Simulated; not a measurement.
# SnS2: relaxation

Aim: relax the structure. Runs: cell and atoms relaxed (PAW); cell relaxed at 2 GPa (PAW); cell relaxed at 4 GPa (PAW); cell relaxed at 7 GPa (PAW); cell relaxed at 10 GPa (PAW); cell relaxed at 15 GPa (PAW).

Computed with an electronic-structure code (DFT LDA, frozen-core PAW, scalar-relativistic unless said, unless a step's input says otherwise).

6 further runs of the same task are left out: 6 set aside as unsound or not needed.

### Step 1. The system as given

The structure is trigonal, space group P-3m1 (No. 164). Conventional cell: a = 3.639 Å, b = 3.639 Å, c = 5.868 Å, α = 90.00°, β = 90.00°, γ = 120.00°. Sn (site symmetry -3m) has 6 S at 2.56 Å as nearest neighbours. S (site symmetry 3m) has 3 Sn at 2.56 Å as nearest neighbours.

As a file:

```xyz
3
Lattice="3.6390 0.0000 0.0000 -1.8195 3.1515 0.0000 0.0000 0.0000 5.8680" Properties=species:S:1:pos:R:3 pbc="T T T"
Sn    0.0000    0.0000    0.0000
S     0.0000    2.1010    1.4670
S     1.8195    1.0505    4.4010
```

Cartesian axes are those of the input's lattice vectors. The structure goes back to a database entry.

### Step 2. Cell and atoms relaxed, PAW

Contents of input.yaml:

```yaml
crystal:
  lattice:
    - [3.63900000001, 0.0, 0.0]
    - [-1.81950000001, 3.15146644438, 0.0]
    - [0.0, 0.0, 5.868]
  atoms:
    - { symbol: Sn, position: [0.0, 0.0, 0.0] }
    - { symbol: S, position: [0.333333333333, 0.666666666667, 0.25] }
    - { symbol: S, position: [0.666666666667, 0.333333333333, 0.75] }
kpoints:
  mp_grid: { grid: [10, 10, 6] }
scf:
  occupations: { method: fermi_dirac, width: 0.1 }
hamiltonian:
  xc: lda
  pseudopotentials: { kind: paw }
relax:
  f_tol: 0.002
  max_steps: 80
  cell: {}
output:
  forces: true
  stress: true
```

Command:

```bash
$ dft run input.yaml --threads 1 --pin off --max-ram 3072MiB --backend cpu --events-out ev --progress --plain --runs-dir out
```

The log of the run:

```text
Engine: dft
Pseudopotentials: kind: paw
Pseudopotential: Sn, paw, valence charge 14, recommended cutoff 420 eV (normal), Sn.paw
Pseudopotential: S, paw, valence charge 6, recommended cutoff 420 eV (normal), S.paw
Functional definition: SPW92
  exchange = slater_x
  correlation = pw_c
Crystal: 3 atoms, lattice volume = 67.295 Å³
Basis set: ecut = 420 eV, 1315 PW (Γ)
Bands: 17, of which v1, the nominal top of the filled ones, is band 13 counted from 1 (12 counted from 0)
Symmetry: 12 space group operations
Space group: P-3m1 (ITA 164), of the structure as read, at distance tolerance 4.1e-5 Å
k-points: 72 of 600
Non-local potential: Sn, projectors of the file, l = 0: 2, l = 1: 2, l = 2: 2, l = 3: 2
Non-local potential: S, projectors of the file, l = 0: 2, l = 1: 2, l = 2: 2
PAW form: soft (Blöchl's): semilocal exchange-correlation on the pseudo side does not see the compensation charge
PAW frozen core: Sn, regenerated for the run's functional, and the local potential with it (the file was generated under x = pbe(κ = 0.804, μ = 0.2195149727645171), c = pbe(β = 0.06672455060314922))
PAW frozen core: S, regenerated for the run's functional, and the local potential with it (the file was generated under x = pbe(κ = 0.804, μ = 0.2195149727645171), c = pbe(β = 0.06672455060314922))
PAW one-centre angular grid: Sn, 590 points (default); XC on 64 Gauss nodes
PAW one-centre angular grid: S, 110 points (default); XC on 64 Gauss nodes
Initial density: superposition of atomic densities (neutral atoms: chi_scale 0, normalization atom), corrected by the library's trained network
Initial wavefunctions: pseudopotential atomic-orbital guess
Functional: x = slater, c = lda
SCF iter   1: F=—  HF=-7619.809478 eV  |F-HF|=—  |Δ(HF+E_count)|=         —  Δρ=7.57e-3  dr2=4.06e-2  ethr=1.77e-3  ⟨swp⟩=6.0  Hψ=6912  notcnv=0
preconditioner: auto → Resta (q_TF=auto, 2.328 Å⁻¹)  ε∞=3.1  [insulator: Δε(μ)=1.189 eV  Ē_g=15.952 eV  σ=0.100 eV  W_gap=0.99  n_scr=22 (ndim 8)  ℏωp=23.1 eV  f_vac=0.022  D(μ)=0.00/eV (n_scr^D=0)  ε∞_Penn≈3.1]
SCF iter   2: F=—  HF=-7619.797124 eV  |F-HF|=—  |Δ(HF+E_count)|=   1.24e-2  Δρ=3.44e-3  dr2=5.30e-3  ethr=1.56e-4  ⟨swp⟩=1.1  Hψ=1820  notcnv=0
SCF iter   3: F=—  HF=-7619.795507 eV  |F-HF|=—  |Δ(HF+E_count)|=   1.62e-3  Δρ=7.30e-4  dr2=2.98e-4  ethr=2.04e-5  ⟨swp⟩=2.0  Hψ=1621  notcnv=0
SCF iter   4: F=—  HF=-7619.795463 eV  |F-HF|=—  |Δ(HF+E_count)|=   4.33e-5  Δρ=2.18e-4  dr2=3.41e-5  ethr=1.15e-6  ⟨swp⟩=2.9  Hψ=2241  notcnv=0
SCF iter   5: F=—  HF=-7619.795462 eV  |F-HF|=—  |Δ(HF+E_count)|=   1.97e-6  Δρ=4.35e-5  dr2=1.63e-6  ethr=1.31e-7  ⟨swp⟩=2.1  Hψ=1528  notcnv=0
SCF iter   6: F=—  HF=-7619.795462 eV  |F-HF|=—  |Δ(HF+E_count)|=   3.43e-7  Δρ=1.63e-5  dr2=2.26e-7  ethr=6.29e-9  ⟨swp⟩=2.0  Hψ=2162  notcnv=0
SCF iter   7: F=-7619.795462 eV  HF=-7619.795462 eV  |F-HF|=6.08e-9  |Δ(HF+E_count)|=   4.66e-8  Δρ=3.20e-6  dr2=9.85e-9  ethr=3.85e-10  ⟨swp⟩=5.0  Hψ=4343  notcnv=0
SCF 1 converged in 7 iterations: F = -7619.795462 eV  dr2 = 9.85e-9
relax step   1: F+E_penalty+E_count = -7619.79546180 eV  Δ(F+E_penalty+E_count) = +0.000e0 eV  max|allowed force component| = 3.609e-3 eV/Å  Δτ_max = 0.0000 Å  P = -0.683 GPa  Ω = 67.295 Å³  (7 SCF iters, dr2 threshold 1.00e-7 eV, accepted)
Crystal: 3 atoms, lattice volume = 64.914 Å³
Basis set: ecut = 420 eV, 1243 PW (Γ)
Initial density: handed on by an earlier stage of this run
Initial wavefunctions: those handed on with the density
iter 1 solved again at ethr=1.96e-5 eV; its pass at ethr=3.10e-3 eV (dr2=5.09e-3 eV) is discarded
SCF iter   1: F=—  HF=-7619.798801 eV  |F-HF|=—  |Δ(HF+E_count)|=         —  Δρ=2.42e-3  dr2=5.02e-3  ethr=1.96e-5  ⟨swp⟩=1.2  Hψ=7887  notcnv=0
preconditioner: auto → Resta (q_TF=auto, 2.342 Å⁻¹)  ε∞=3.2  [insulator: Δε(μ)=1.148 eV  Ē_g=16.023 eV  σ=0.100 eV  W_gap=0.99  n_scr=22 (ndim 8)  ℏωp=23.5 eV  f_vac=0.009  D(μ)=0.00/eV (n_scr^D=0)  ε∞_Penn≈3.2]
SCF iter   2: F=—  HF=-7619.797396 eV  |F-HF|=—  |Δ(HF+E_count)|=   1.41e-3  Δρ=1.23e-3  dr2=1.05e-3  ethr=1.93e-5  ⟨swp⟩=2.1  Hψ=1473  notcnv=0
SCF iter   3: F=—  HF=-7619.797037 eV  |F-HF|=—  |Δ(HF+E_count)|=   3.59e-4  Δρ=2.29e-4  dr2=4.56e-5  ethr=4.03e-6  ⟨swp⟩=2.3  Hψ=1669  notcnv=0
SCF iter   4: F=—  HF=-7619.797028 eV  |F-HF|=—  |Δ(HF+E_count)|=   8.68e-6  Δρ=4.93e-5  dr2=1.69e-6  ethr=1.76e-7  ⟨swp⟩=2.4  Hψ=1761  notcnv=0
iter 5 did not close the SCF: its close was put off for the readings that it lacked (scf_convergence_deferred on its scf_iter line)
SCF iter   5: F=-7619.797029 eV  HF=-7619.797029 eV  |F-HF|=1.60e-8  |Δ(HF+E_count)|=   4.52e-7  Δρ=5.84e-6  dr2=2.39e-8  ethr=6.51e-9  ⟨swp⟩=2.3  Hψ=1691  notcnv=0
SCF iter   6: F=-7619.797029 eV  HF=-7619.797029 eV  |F-HF|=2.85e-10  |Δ(HF+E_count)|=   1.82e-8  Δρ=1.20e-6  dr2=1.08e-9  ethr=9.20e-11  ⟨swp⟩=2.0  Hψ=4047  notcnv=0
SCF 2 converged in 6 iterations: F = -7619.797029 eV  dr2 = 1.08e-9
relax step   2: F+E_penalty+E_count = -7619.79702876 eV  Δ(F+E_penalty+E_count) = -1.567e-3 eV  max|allowed force component| = 1.102e-1 eV/Å  Δτ_max = 0.0462 Å  P = +0.230 GPa  Ω = 64.914 Å³  energy of the carried Pulay correction = +7.170e-4 eV  (6 SCF iters, dr2 threshold 3.00e-7 eV, accepted)
Crystal: 3 atoms, lattice volume = 65.499 Å³
Basis set: ecut = 420 eV, 1255 PW (Γ)
iter 1 solved again at ethr=3.67e-6 eV; its pass at ethr=3.10e-3 eV (dr2=9.54e-4 eV) is discarded
SCF iter   1: F=—  HF=-7619.801116 eV  |F-HF|=—  |Δ(HF+E_count)|=         —  Δρ=1.00e-3  dr2=9.51e-4  ethr=3.67e-6  ⟨swp⟩=1.9  Hψ=7758  notcnv=0
preconditioner: auto → Resta (q_TF=auto, 2.339 Å⁻¹)  ε∞=3.1  [insulator: Δε(μ)=1.165 eV  Ē_g=15.997 eV  σ=0.100 eV  W_gap=0.99  n_scr=22 (ndim 8)  ℏωp=23.4 eV  f_vac=0.013  D(μ)=0.00/eV (n_scr^D=0)  ε∞_Penn≈3.1]
SCF iter   2: F=—  HF=-7619.800841 eV  |F-HF|=—  |Δ(HF+E_count)|=   2.75e-4  Δρ=5.12e-4  dr2=2.06e-4  ethr=3.66e-6  ⟨swp⟩=2.1  Hψ=1486  notcnv=0
SCF iter   3: F=—  HF=-7619.800764 eV  |F-HF|=—  |Δ(HF+E_count)|=   7.72e-5  Δρ=9.50e-5  dr2=1.27e-5  ethr=7.93e-7  ⟨swp⟩=2.1  Hψ=1778  notcnv=0
SCF iter   4: F=—  HF=-7619.800760 eV  |F-HF|=—  |Δ(HF+E_count)|=   3.35e-6  Δρ=3.18e-5  dr2=6.21e-7  ethr=4.87e-8  ⟨swp⟩=2.1  Hψ=1617  notcnv=0
SCF iter   5: F=-7619.800760 eV  HF=-7619.800760 eV  |F-HF|=5.04e-9  |Δ(HF+E_count)|=   3.82e-8  Δρ=6.45e-6  dr2=2.78e-8  ethr=1.15e-9  ⟨swp⟩=4.5  Hψ=4048  notcnv=0
SCF 3 converged in 5 iterations: F = -7619.800760 eV  dr2 = 2.78e-8
relax step   3: F+E_penalty+E_count = -7619.80076049 eV  Δ(F+E_penalty+E_count) = -3.732e-3 eV  max|allowed force component| = 6.638e-4 eV/Å  Δτ_max = 0.0138 Å  P = +0.045 GPa  Ω = 65.499 Å³  energy of the carried Pulay correction = +5.383e-4 eV  (5 SCF iters, dr2 threshold 3.00e-7 eV, accepted)
Crystal: 3 atoms, lattice volume = 65.305 Å³
iter 1 solved again at ethr=2.00e-7 eV; its pass at ethr=3.10e-3 eV (dr2=5.19e-5 eV) is discarded
SCF iter   1: F=—  HF=-7619.801280 eV  |F-HF|=—  |Δ(HF+E_count)|=         —  Δρ=3.23e-4  dr2=3.06e-5  ethr=2.00e-7  ⟨swp⟩=3.0  Hψ=8185  notcnv=0
preconditioner: auto → Resta (q_TF=auto, 2.340 Å⁻¹)  ε∞=3.1  [insulator: Δε(μ)=1.101 eV  Ē_g=16.000 eV  σ=0.100 eV  W_gap=0.99  n_scr=22 (ndim 8)  ℏωp=23.4 eV  f_vac=0.012  D(μ)=0.01/eV (n_scr^D=0)  ε∞_Penn≈3.1]
SCF iter   2: F=—  HF=-7619.801278 eV  |F-HF|=—  |Δ(HF+E_count)|=   2.05e-6  Δρ=1.75e-4  dr2=8.80e-6  ethr=1.18e-7  ⟨swp⟩=1.0  Hψ=1224  notcnv=0
SCF iter   3: F=—  HF=-7619.801278 eV  |F-HF|=—  |Δ(HF+E_count)|=   1.31e-7  Δρ=1.54e-5  dr2=1.52e-7  ethr=3.38e-8  ⟨swp⟩=1.5  Hψ=1577  notcnv=0
SCF iter   4: F=-7619.801278 eV  HF=-7619.801278 eV  |F-HF|=3.64e-9  |Δ(HF+E_count)|=   3.64e-8  Δρ=4.76e-6  dr2=1.85e-8  ethr=4.12e-10  ⟨swp⟩=4.9  Hψ=4211  notcnv=0
SCF 4 converged in 4 iterations: F = -7619.801278 eV  dr2 = 1.85e-8
relax step   4: F+E_penalty+E_count = -7619.80127794 eV  Δ(F+E_penalty+E_count) = -5.174e-4 eV  max|allowed force component| = 2.081e-3 eV/Å  Δτ_max = 0.0063 Å  P = -0.014 GPa  Ω = 65.305 Å³  energy of the carried Pulay correction = +5.973e-4 eV  (4 SCF iters, dr2 threshold 1.07e-7 eV, accepted)
Crystal: 3 atoms, lattice volume = 65.142 Å³
iter 1 solved again at ethr=8.86e-8 eV; its pass at ethr=3.10e-3 eV (dr2=2.30e-5 eV) is discarded
SCF iter   1: F=—  HF=-7619.801385 eV  |F-HF|=—  |Δ(HF+E_count)|=         —  Δρ=1.87e-4  dr2=1.23e-5  ethr=8.86e-8  ⟨swp⟩=3.0  Hψ=7865  notcnv=0
preconditioner: auto → Resta (q_TF=auto, 2.341 Å⁻¹)  ε∞=3.1  [insulator: Δε(μ)=1.073 eV  Ē_g=16.000 eV  σ=0.100 eV  W_gap=0.99  n_scr=22 (ndim 8)  ℏωp=23.5 eV  f_vac=0.012  D(μ)=0.01/eV (n_scr^D=0)  ε∞_Penn≈3.1]
SCF iter   2: F=—  HF=-7619.801382 eV  |F-HF|=—  |Δ(HF+E_count)|=   2.42e-6  Δρ=1.01e-4  dr2=3.44e-6  ethr=4.74e-8  ⟨swp⟩=1.0  Hψ=1224  notcnv=0
SCF iter   3: F=—  HF=-7619.801381 eV  |F-HF|=—  |Δ(HF+E_count)|=   6.91e-7  Δρ=9.44e-6  dr2=6.11e-8  ethr=1.32e-8  ⟨swp⟩=2.6  Hψ=1970  notcnv=0
SCF iter   4: F=-7619.801381 eV  HF=-7619.801381 eV  |F-HF|=1.07e-9  |Δ(HF+E_count)|=   1.90e-8  Δρ=2.50e-6  dr2=6.71e-9  ethr=4.35e-11  ⟨swp⟩=5.0  Hψ=4461  notcnv=0
SCF 5 converged in 4 iterations: F = -7619.801381 eV  dr2 = 6.71e-9
relax step   5: F+E_penalty+E_count = -7619.80138143 eV  Δ(F+E_penalty+E_count) = -1.035e-4 eV  max|allowed force component| = 9.345e-4 eV/Å  Δτ_max = 0.0042 Å  P = +0.003 GPa  Ω = 65.142 Å³  energy of the carried Pulay correction = +6.470e-4 eV  (4 SCF iters, dr2 threshold 1.13e-8 eV, accepted)
Initial wavefunctions: pseudopotential atomic-orbital guess (no wavefunctions were taken with the density)
iter 1 solved again at ethr=3.19e-7 eV; its pass at ethr=3.10e-3 eV (dr2=8.29e-5 eV) is discarded
SCF iter   1: F=—  HF=-7619.800794 eV  |F-HF|=—  |Δ(HF+E_count)|=         —  Δρ=3.68e-5  dr2=1.14e-7  ethr=3.19e-7  ⟨swp⟩=3.5  Hψ=10294  notcnv=0
preconditioner: auto → Resta (q_TF=auto, 2.341 Å⁻¹)  ε∞=3.1  [insulator: Δε(μ)=1.073 eV  Ē_g=15.999 eV  σ=0.100 eV  W_gap=0.99  n_scr=22 (ndim 8)  ℏωp=23.5 eV  f_vac=0.012  D(μ)=0.01/eV (n_scr^D=0)  ε∞_Penn≈3.1]
SCF iter   2: F=—  HF=-7619.800793 eV  |F-HF|=—  |Δ(HF+E_count)|=   1.61e-6  Δρ=1.90e-5  dr2=3.14e-8  ethr=4.39e-10  ⟨swp⟩=2.5  Hψ=2174  notcnv=0
SCF iter   3: F=—  HF=-7619.800793 eV  |F-HF|=—  |Δ(HF+E_count)|=   3.82e-8  Δρ=1.67e-6  dr2=7.30e-10  ethr=1.21e-10  ⟨swp⟩=2.0  Hψ=2115  notcnv=0
SCF iter   4: F=—  HF=-7619.800793 eV  |F-HF|=—  |Δ(HF+E_count)|=  1.15e-10  Δρ=2.61e-7  dr2=8.26e-11  ethr=2.81e-12  ⟨swp⟩=2.0  Hψ=1621  notcnv=0
SCF iter   5: F=-7619.800793 eV  HF=-7619.800793 eV  |F-HF|=5.46e-12  |Δ(HF+E_count)|=  6.37e-12  Δρ=9.39e-8  dr2=8.21e-12  ethr=1.00e-12  ⟨swp⟩=6.4  Hψ=5534  notcnv=0
SCF 6 converged in 5 iterations: F = -7619.800793 eV  dr2 = 8.21e-12
relax step   6: F+E_penalty+E_count = -7619.80079254 eV  Δ(F+E_penalty+E_count) = +5.889e-4 eV  max|allowed force component| = 1.375e-3 eV/Å  Δτ_max = 0.0000 Å  P = +0.001 GPa  Ω = 65.142 Å³  stress off target by 1.69e-3 GPa  SCF on the basis re-selected at this cell (its energy is not comparable with the rows above)  (5 SCF iters)
basis re-selected at this cell: Δ(F+E_penalty+E_count) = +5.889e-4 eV, ΔP = -0.002 GPa vs the last step (what re-selecting the basis moved, of the pressure what is left beyond the Pulay correction that the steps carried, after the strain that the cell walked since its last selection, with what the two solves' SCF thresholds leave and, on support functions, any second-order correction that the steps lacked; it is no measure of the basis error at this ecutwfc). This SCF's stress stands 1.69e-3 GPa from its target on what of the cell is left free (relax.cell.stress_tol is 5.00e-2 GPa) and its largest allowed force component is 1.37e-3 eV/Å (relax.f_tol is 2.00e-3 eV/Å): within both
SCF converged after 5 iterations
Free energy (F): -7619.800793 eV
Harris-Foulkes:  -7619.800793 eV  (|F-HF|=5.46e-12)
Internal energy: -7619.800374 eV  (E = F + TS)
E sigma→0 (E₀):  -7619.800583 eV
Entropy (-TS):   -0.000418 eV (-0.139 meV/atom)
Fermi energy:    7.608845 eV
--- Per-component energies (eV) ---
  E_band       = -110.772677
  E_kinetic    = 403.309267
  E_local      = -1499.790532  (includes V_loc(G=0)·N_el)
  E_nonlocal   = 33.371576
  E_hartree    = 800.167302
  E_xc         = -570.059539
  E_vxc        = -272.707838  (∫ρ·V_xc dr)
  E_paw        = -5138.372219  (= ΣΔE_a)
  E_vpaw       = -375.289685  (= ΣTr[D̂ρ^β])
  E_aug_tail   = 0.000002  (compensation charges beyond the density's cutoff)
  E_ewald      = -1649.157525
  E_core_change = 0.731293  (= ΣΔE_core)
  E_smearing   = -0.000418  (= −TS)
  E_closure    = 0.000000  (closes the sum)
  Σ components = -7619.800793   (vs F -7619.800793, Δ=0.00e0)
--- Forces (eV/Å), atoms counted from 1 ---
  atom   1  Sn    -0.00000000    -0.00000000     0.00000000
  atom   2  S      0.00000000     0.00000000     0.00137480
  atom   3  S     -0.00000000    -0.00000000    -0.00137480
  max |Σ_I F_I| component: 1.85e-17 eV/Å
--- Stress (GPa, compression-positive) ---
        0.001692       0.000000      -0.000000
        0.000000       0.001692      -0.000000
       -0.000000      -0.000000       0.000491
  P = ⅓ Tr σ = 0.0013 GPa (0.013 kbar)
--- Relaxed structure (5 steps of the walk, 5 accepted, 1 SCFs on fresh bases) ---
  F+E_penalty+E_count = -7619.80079254 eV   max|allowed force component| = 1.375e-3 eV/Å   (the final SCF, on the basis selected at the relaxed cell)
  cell:  # Å, volume = 65.1424 Å³
    - [3.6322248658481966, 2.8814111186930384e-12, -3.526687384173422e-18]
    - [-1.8161124329265936, 3.145599006080622, 3.52668738417021e-18]
    - [-5.686892434812596e-18, 3.2833288780794958e-18, 5.701483528746791]
  atoms:
    - { symbol: Sn, position: [1.0416534514808874e-34, 5.458718439946926e-35, 2.4615669023354237e-35] }
    - { symbol: S, position: [0.33333333333333337, 0.6666666666666667, 0.2573069652570885] }
    - { symbol: S, position: [0.6666666666666669, 0.3333333333333333, 0.7426930347429113] }
```

Run time: 17 s. Hardware: 1 thread of Arm Neoverse V2, shared host; peak memory 0.36 GiB.

The steps of the relaxation:

| step | energy from step 1 (eV/cell) | largest force component (eV/Å) | pressure (GPa) | volume (Å³) |
| --- | --- | --- | --- | --- |
| 1 | 0.0000 | 0.0036 | -0.68 | 67.30 |
| 2 | -0.0016 | 0.1102 | 0.23 | 64.91 |
| 3 | -0.0053 | 0.0007 | 0.04 | 65.50 |
| 4 | -0.0058 | 0.0021 | -0.01 | 65.31 |
| 5 | -0.0059 | 0.0009 | 0.00 | 65.14 |
| 6 | -0.0053 | 0.0014 | 0.00 | 65.14 |

Step 1 is the start. Step 6 repeats the geometry before on a plane-wave basis chosen anew for that cell, so the energy can jump there without any move; the table keeps such jumps.

| input's cell | before | after | change |
| --- | --- | --- | --- |
| a (Å) | 3.639 | 3.632 | -0.2 % |
| b (Å) | 3.639 | 3.632 | -0.2 % |
| c (Å) | 5.868 | 5.701 | -2.8 % |
| volume (Å³/atom) | 22.43 | 21.71 | -3.2 % |

The largest move, 0.04 Å, apart from the change of the cell, is shared by several atoms, S3 among them.

### Step 3. Cell relaxed at 2 GPa, PAW

Contents of input.yaml:

```yaml
crystal:
  lattice:
    - [3.63222486585, 0.0, 0.0]
    - [-1.81611243293, 3.14559900608, 0.0]
    - [0.0, 0.0, 5.70148352875]
  atoms:
    - { symbol: Sn, position: [0.0, 0.0, 0.0] }
    - { symbol: S, position: [0.333333333333, 0.666666666667, 0.257306965257] }
    - { symbol: S, position: [0.666666666667, 0.333333333333, 0.742693034743] }
kpoints:
  mp_grid: { grid: [6, 6, 4] }
scf:
  occupations: { method: fixed }
hamiltonian:
  xc: lda
  pseudopotentials: { kind: paw }
relax:
  f_tol: 0.002
  max_steps: 80
  cell: { p_target: 2 }
output:
  forces: true
  stress: true
  write_density: true
  write_potential: true
  elf: true
  volumetric_format: npy
```

Command:

```bash
$ dft run input.yaml --threads 1 --pin off --max-ram 3072MiB --backend cpu --events-out ev --progress --plain --runs-dir out
```

The log of the run (excerpt; [...] marks lines left out):

```text
[...]
[... 4 set-up lines as earlier in the session ...]
[...]
Crystal: 3 atoms, lattice volume = 65.142 Å³
Basis set: ecut = 420 eV, 1243 PW (Γ)
Bands: 17, of which v1, the nominal top of the filled ones, is band 13 counted from 1 (12 counted from 0)
[...]
relax step   4: F+E_penalty+E_count = -7619.77183141 eV  Δ(F+E_penalty+E_count) = +1.210e-2 eV  max|allowed force component| = 1.128e-1 eV/Å  Δτ_max = 0.0118 Å  P = +2.707 GPa  Ω = 61.554 Å³  energy of the carried Pulay correction = +1.143e-3 eV  (5 SCF iters, dr2 threshold 3.00e-7 eV, accepted)
[...]
SCF iter   1: F=—  HF=-7619.776149 eV  |F-HF|=—  |Δ(HF+E_count)|=         —  Δρ=5.49e-4  dr2=2.06e-4  ethr=6.86e-7  ⟨swp⟩=2.4  Hψ=2159  notcnv=0  defer=45
```

### Step 4. The log goes on: cell relaxed at 2 GPa

The log, continued (excerpt; [...] marks lines left out):

```text
[...]
SCF iter   2: F=—  HF=-7619.776090 eV  |F-HF|=—  |Δ(HF+E_count)|=   5.99e-5  Δρ=2.62e-4  dr2=4.32e-5  ethr=6.86e-7  ⟨swp⟩=2.7  Hψ=592  notcnv=0  defer=45
[...]
  cell:  # Å, volume = 61.8003 Å³
    - [3.6145041493887917, 2.87258067972099e-12, 5.454776007890851e-18]
    - [-1.8072520746968839, 3.130252415453521, -5.006647483429058e-30]
    - [8.562332099649901e-18, 4.9434647426238445e-18, 5.462139008892405]
  atoms:
    - { symbol: Sn, position: [6.377726536431755e-36, 1.275545307284595e-35, 0.0] }
    - { symbol: S, position: [0.3333333333333335, 0.6666666666666669, 0.2681974313008496] }
    - { symbol: S, position: [0.6666666666666667, 0.33333333333333337, 0.7318025686991505] }
```

Wall time 8 s (1 thread of Arm Neoverse V2, shared host); peak memory 0.32 GiB.

The steps of the relaxation:

| step | energy from step 1 (eV/cell) | largest force component (eV/Å) | pressure (GPa) | volume (Å³) |
| --- | --- | --- | --- | --- |
| 1 | 0.0000 | 0.0054 | 0.02 | 65.14 |
| 2x | 0.0959 | 0.3559 | 4.18 | 59.00 |
| 3 | 0.0098 | 0.0444 | 1.46 | 62.70 |
| 4 | 0.0219 | 0.1128 | 2.71 | 61.55 |
| 5 | 0.0176 | 0.0100 | 1.92 | 61.80 |
| 6 | 0.0176 | 0.0000 | 2.00 | 61.80 |
| 7 | 0.0185 | 0.0007 | 2.00 | 61.80 |

Step 1 is the start. Step 7 repeats the geometry before on a plane-wave basis chosen anew for that cell, so the energy can jump there without any move; the table keeps such jumps. 1 step was tried and not accepted (marked x).

| input's cell | before | after | change |
| --- | --- | --- | --- |
| a (Å) | 3.632 | 3.615 | -0.5 % |
| b (Å) | 3.632 | 3.615 | -0.5 % |
| c (Å) | 5.701 | 5.462 | -4.2 % |
| volume (Å³/atom) | 21.71 | 20.60 | -5.1 % |

The largest move, 0.06 Å, apart from the change of the cell, is shared by several atoms, S2 among them.

### Step 5. Cell relaxed at 4 GPa, PAW

input.yaml, as its differences from that of step 3:

```diff
@@ -19,3 +19,3 @@
   max_steps: 80
-  cell: { p_target: 2 }
+  cell: { p_target: 4 }
 output:
@@ -23,5 +23 @@
   stress: true
-  write_density: true
-  write_potential: true
-  elf: true
-  volumetric_format: npy
```

Command:

```bash
$ dft run input.yaml --threads 1 --pin off --max-ram 3072MiB --backend cpu --events-out ev --progress --plain --runs-dir out
```

The log of the run (excerpt; [...] marks lines left out):

```text
[...]
[... 4 set-up lines as earlier in the session ...]
[...]
Crystal: 3 atoms, lattice volume = 65.142 Å³
Basis set: ecut = 420 eV, 1243 PW (Γ)
Bands: 17, of which v1, the nominal top of the filled ones, is band 13 counted from 1 (12 counted from 0)
[...]
relax step   4: F+E_penalty+E_count = -7619.73019128 eV  Δ(F+E_penalty+E_count) = +1.991e-2 eV  max|allowed force component| = 2.602e-1 eV/Å  Δτ_max = 0.0071 Å  P = +5.337 GPa  Ω = 59.628 Å³  energy of the carried Pulay correction = +1.784e-3 eV  (5 SCF iters, dr2 threshold 3.00e-7 eV, [...]
SCF iter   3: F=—  HF=-7619.746345 eV  |F-HF|=—  |Δ(HF+E_count)|=   6.45e-5  Δρ=8.73e-5  dr2=6.17e-6  ethr=7.41e-7  ⟨swp⟩=2.2  Hψ=572  notcnv=0  defer=7
```

[end of part 1 of 4]
